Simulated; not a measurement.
All numbers are computed, without spin polarisation but where a row says otherwise.

```
Tl O
1.0
     3.03345   -1.75156    0.00028
     3.03345    1.75156    0.00028
    -2.02809    0.00000   12.76866
Tl O
4 2
Direct
  0.87755 0.87755 0.63271
  0.71020 0.71020 0.13067
  0.12245 0.12245 0.36729
  0.28980 0.28980 0.86933
  0.41639 0.41639 0.24919
  0.58361 0.58361 0.75081
```

The base run's other keys:
```yaml
kpoints:
  mp_grid: { grid: [6, 6, 2] }
hamiltonian:
  xc: pbe
scf:
  occupations: { method: fixed }
  n_extra_bands: 5
```

It takes 7 iterations with 2653 plane waves at 420 eV and 26 k points, and leaves a mean stress of +3.50 GPa. The gap over this mesh is 0.535 eV. It ran on 4 threads of Arm Neoverse N1, on a shared host.

Outcomes, with energy and stress as changes against the base:
```
                                setting            outcome  ΔF (meV/atom)  Δ mean stress (GPa)  gap on the mesh (eV)  iterations  wall time
 scf.occupations: methfessel_paxton 0.2          converged           +0.5                +0.02                 0.539           7      3.5 s
          scf.occupations: gaussian 0.2          converged           -0.1                 0.00                 0.537           7      3.3 s
        kpoints.mp_grid.grid: [2, 2, 2]          converged           +158                +1.69                 0.739           8      1.2 s
                  scf.mixing.beta: 0.05          converged            0.0                 0.00                 0.535           8      3.7 s
                         accuracy: high          converged            0.0                 0.00                 0.535          10      4.4 s
                     basis.ecutwfc: 250  converged, warned          +1083                +1.10                 0.529           8      1.9 s
scf.occupations: methfessel_paxton 0.05          converged            0.0                 0.00                 0.535           7      3.5 s
                   scf.n_extra_bands: 0          converged            0.0                 0.00                 0.535           7      3.2 s
                   scf.n_extra_bands: 1          converged            0.0                 0.00                 0.535           7      3.2 s
       scf.occupations: fermi_dirac 0.2          converged           -4.6                -0.08                 0.557           7      3.4 s
                 basis.ecutrho_ratio: 8          converged            0.0                 0.00                 0.535           7      3.9 s
     scf.convergence.dr2_threshold: 1.0  converged, warned            0.0                  0.0                 0.535           6        4 s
```
A dash marks a value that wasn't obtained or can't be compared. Stress is positive in compression. The base took 4.5 s.

- kpoints.mp_grid.grid: [2, 2, 2]. The free energy moves by +158 meV an atom, the mean stress by +1.69 GPa (single components by up to 6.2) and the gap on the mesh by +0.204 eV (to 0.739). The mesh is too coarse.
- basis.ecutwfc: 250. 1227 plane waves in place of 2653. The free energy moves by +1083 meV an atom, the mean stress by +1.10 GPa and the gap on the mesh by -0.006 eV (to 0.529). The basis is too small: these are errors of the cutoff. Warned: cutoff below recommended.
- scf.occupations: fermi_dirac 0.2. The free energy moves by -4.6 meV an atom, the mean stress by -0.08 GPa and the gap on the mesh by +0.022 eV (to 0.557). The term −TS is -14.1 meV an atom. A width of 0.2 eV moves electrons across a gap of 0.54 eV: this is no longer the ground state.
- scf.convergence.dr2_threshold: 1.0. It converges in 6 iterations against the base's 7. Even so loose a threshold leaves the results unchanged here, which can't be counted on. Warned: force scf threshold loose, stress scf threshold loose, unresolved pair at count.

Within 1 meV an atom, 0.1 GPa and 0.005 eV of the base stay: scf.occupations: methfessel_paxton 0.2; scf.occupations: gaussian 0.2; scf.mixing.beta: 0.05; accuracy: high; scf.occupations: methfessel_paxton 0.05; scf.n_extra_bands: 0; scf.n_extra_bands: 1; basis.ecutrho_ratio: 8; scf.convergence.dr2_threshold: 1.0.

Spin-orbit coupling is left out; in compounds of Pb, Bi, Tl or Hg it can lower a gap by up to about 1 eV, split its edges or invert the bands.
